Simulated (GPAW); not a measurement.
Wanted: an ASE script for a GPAW 26.7.0 run.

```yaml
Task: relaxation of cell and atoms
Functional: OLYP
Dispersion: D4
Potentials_or_basis: PAW data sets generated in the run's folder for this functional
Cutoff: 800 eV
Basis: pw
k_mesh: 7 × 7 × 4
Occupations: fermi-dirac, width 0.05 eV
Spin: no spin polarisation
Maxiter: 150
Optimizer: FIRE
Fmax: 0.02 eV/Å
Max_steps: 60
```

The structure of GaN lies in GaN.cif:

```cif
data_GaN
_cell_length_a 3.18000000
_cell_length_b 3.18000000
_cell_length_c 5.16600000
_cell_angle_alpha 90.00000000
_cell_angle_beta 90.00000000
_cell_angle_gamma 120.00000000
_space_group_name_H-M_alt 'P1'
_space_group_name_Hall 'P 1'
_space_group_IT_number 1
loop_
_space_group_symop_operation_xyz
'x,y,z'
loop_
_atom_site_label
_atom_site_type_symbol
_atom_site_symmetry_multiplicity
_atom_site_Wyckoff_symbol
_atom_site_fract_x
_atom_site_fract_y
_atom_site_fract_z
_atom_site_occupancy
Ga1 Ga 1 a 0.6666666667 0.3333333333 0.5000000000 1
Ga2 Ga 1 a 0.3333333333 0.6666666667 0.0000000000 1
N1 N 1 a 0.6666666667 0.3333333333 0.8750000000 1
N2 N 1 a 0.3333333333 0.6666666667 0.3750000000 1
```

One way to write it, as run:

run.py

```python
from ase.calculators.mixing import SumCalculator
from ase.filters import FrechetCellFilter
from ase.io import read, write
from ase.optimize import FIRE
from dftd4.ase import DFTD4
from gpaw import GPAW, PW, setup_paths

setup_paths.insert(0, '.')

atoms = read('GaN.cif')

calc = GPAW(mode=PW(800),
            xc='GGA_X_OPTX+GGA_C_LYP',
            kpts={'size': (7, 7, 4), 'gamma': True},
            occupations={'name': 'fermi-dirac', 'width': 0.05},
            nbands=18,
            convergence={'density': 1e-05, 'energy': 1e-05},
            maxiter=150,
            txt='gpaw.txt')
atoms.calc = SumCalculator([calc, DFTD4(method='olyp')])
opt = FIRE(FrechetCellFilter(atoms), trajectory='relax.traj', logfile='-')
done = opt.run(fmax=0.02, steps=60)
calc.write('gs.gpw')
write('result.traj', atoms)
print('Converged:', done)
print('Cell:', atoms.cell.cellpar().round(4))
print('Volume:', round(atoms.get_volume(), 4))
print(atoms.get_scaled_positions().round(5))
```

Potentials or basis: PAW data sets generated in the run's folder for this functional, pw.

Run with:

```console
$ gpaw-setup -f GGA_X_OPTX+GGA_C_LYP Ga N
$ OMP_NUM_THREADS=1 python run.py
```

Results of the run:

| Quantity | Value |
| --- | --- |
| Relaxed volume | 11.27 Å³/atom |
| Relaxed cell | a = 3.176 Å, b = 3.176 Å, c = 5.163 Å, α = 90.00°, β = 90.00°, γ = 120.00° |
| Space group after relaxing (to 0.05 Å) | P6_3mc (No. 186) |
| Energy gained by relaxing | 0.5 meV/atom |
| Ionic steps | 9 |
| Pressure after relaxing | -0.2 GPa |
| Largest force after relaxing | 0.006 eV/Å |
| Band gap on the k mesh | 2.29 eV, direct |
| Dispersion energy per atom | -1.010 eV |

Caveat: the data sets keep Ga 3d, Li 1s and Be 1s frozen, and some such compounds lay over 1.5 % in volume off other programs; the real-space grid changes only in steps as the cell moves.

Wall time 3.7 min on 1 thread of Intel(R) Xeon(R) Platinum 8488C (Sapphire Rapids), with other jobs on the host, peak memory 0.38 GiB.
